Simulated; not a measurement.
Predict the output of the script below (unnamed code through its Python package).

The script, `hfpt.py`:
```python
"""Density of HfPt less that of its sublattices."""

import warnings

import dft as az
import numpy as np

vectors0 = np.array([
    [3.23, 0.0, 0.0],
    [0.0, 3.23, 0.0],
    [0.0, 0.0, 3.23],
])
sites = [
    ("Hf", (0.0, 0.0, 0.0)),
    ("Pt", (0.5, 0.5, 0.5)),
]


def on_lattice(cell):
    crystal = az.Crystal(lattice=az.Lattice.of(cell))
    for symbol, position in sites:
        crystal = crystal.atom(symbol, position)
    return crystal

warnings.simplefilter("ignore", az.DeckWarning)

# one cutoff and one grid for all runs, so that the fields can be subtracted
def solve(crystal):
    return (
        crystal.calculation()
        .functional("pbe")
        .occupations("fermi_dirac")
        .basis(460, grid_basis="typed")
        .kpoints(7, 7, 7)
        .density()
        .run(threads=1)
    )


whole = solve(on_lattice(vectors0))
difference = whole.density().channels[0].density_e_per_ang3.copy()
binding = whole.report["free_energy_ev"]
for element in ["Hf", "Pt"]:
    part = az.Crystal(lattice=az.Lattice.of(vectors0))
    for symbol, position in sites:
        if symbol == element:
            part = part.atom(symbol, position)
    alone = solve(part)
    difference -= alone.density().channels[0].density_e_per_ang3
    binding -= alone.report["free_energy_ev"]
    print(f"{element} sublattice: {alone.report['n_electrons']:g} electrons, {alone.report['n_iterations']} iterations")

voxel = abs(np.linalg.det(vectors0)) / difference.size
print(f"energy of the crystal less its unpolarised sublattices: {binding / len(sites):.4f} eV/atom")
print(f"net charge of the difference {difference.sum() * voxel:.5f} e, charge moved {0.5 * np.abs(difference).sum() * voxel:.3f} e")
print(f"extremes {difference.min():.4f} and {difference.max():.4f} e/A^3")
for (symbol, position) in sites:
    index = tuple(int(round(p * n)) % n for p, n in zip(position, difference.shape))
    print(f"  change of the pseudo-density at the grid point nearest {symbol}: {difference[index]:+.4f} e/A^3")
```

```console
$ python hfpt.py
Hf sublattice: 26 electrons, 7 iterations
Pt sublattice: 18 electrons, 6 iterations
energy of the crystal less its unpolarised sublattices: -2.8070 eV/atom
net charge of the difference 0.00000 e, charge moved 0.556 e
extremes -0.3019 and 0.2709 e/A^3
  change of the pseudo-density at the grid point nearest Hf: -0.0531 e/A^3
  change of the pseudo-density at the grid point nearest Pt: +0.1245 e/A^3
```

What to keep in mind:
- The settings weren't tested for convergence.
- No spin polarisation was allowed.
- For a metal this k-point mesh is coarse: on a finer one energies can move by several to tens of meV an atom and pressures by half a GPa or more, differences at one mesh by less.
- Spin-orbit coupling, which matters for elements this heavy, is left out.
- Densities and potentials on the grid are those of the valence electrons, and inside the cores they hang on the potentials used.
- The starting cell is as deposited in a crystallographic database; the results hold for this polymorph, which needn't be the stable one.
- Charge moved counts every rearrangement, bonding and polarisation too, and is no transfer between atoms; the bare sublattices are artificial references. Values near the nuclei depend on the potentials.
- Hardware and time: 6.4 s on 1 thread of Intel(R) Xeon(R) Platinum 8259CL CPU @ 2.50GHz (Skylake/Cascade Lake) (shared host), peak memory 0.39 GiB.

(Lines on the test bed's own set-up are left out of the output.)
